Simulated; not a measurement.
NbB: what symmetry allows forces and stress to be

```xyz
4
Lattice="1.6190 -4.6362 0.0000 1.6190 4.6362 0.0000 0.0000 0.0000 3.0519" Properties=species:S:1:pos:R:3 pbc="T T T"
Nb    1.6190   -3.3136    2.2564
Nb    1.6190    3.3136    0.7305
B     1.6190   -0.5871    2.3214
B     1.6190    0.5871    0.7954
```

Method: DFT PBE, scalar-relativistic, plane waves, PAW.

Cutoff 420 eV; k points 14×14×14 on the computed 4-atom cell (Γ-centred); Gaussian smearing, width 0.10 eV; no spin polarisation.

This distorted cell has space group Cmc2_1, with 4 operations.

Question: Without a calculation: in which directions can each atom feel a force?

Answer: A force must be left unchanged by every operation that keeps its atom in place, so it lies in the space that those operations leave fixed. Atoms that the group maps onto each other feel forces of one size.
```
atom site symmetry operations at the site equivalent to atom allowed force (Cartesian)
 Nb1            m..                       2                   1  in the plane normal to (1.00, 0.00, 0.00)
 Nb2            m..                       2                   1  in the plane normal to (1.00, 0.00, 0.00)
  B3            m..                       2                   3  in the plane normal to (1.00, 0.00, 0.00)
  B4            m..                       2                   3  in the plane normal to (1.00, 0.00, 0.00)
```

That leaves 4 independent force components of 12, tied by 1 condition that the forces sum to zero, so 3 remain. A relaxation in this cell that keeps the symmetry moves the atoms in these directions alone.

Question: And the stress tensor?

Answer: It must be invariant under the point group, which leaves 3 independent components: yz, xz, xy vanish.

Question: Do the computed values obey this?

Answer: Yes. Forces (eV/Å):
```
Nb1  0.000  0.257  0.643
Nb2  0.000 -0.257  0.643
B3   0.000  1.166 -0.643
B4   0.000 -1.166 -0.643
```

Stress (GPa, compression positive, xx yy zz yz xz xy): 10.20 -21.08 20.76 0.00 0.00 0.00. The program imposes the same operations on density, forces and stress, so this confirms the analysis and is no independent test of the calculation.

Cost: the PBE single point behind this (4 atoms in its input) took 64 s on one thread (processor not recorded). Command: `dft run input.yaml --threads 1 --pin off --max-ram 1331MiB --backend cpu --events-out ev --progress --plain --runs-dir out`. The program was a development build.
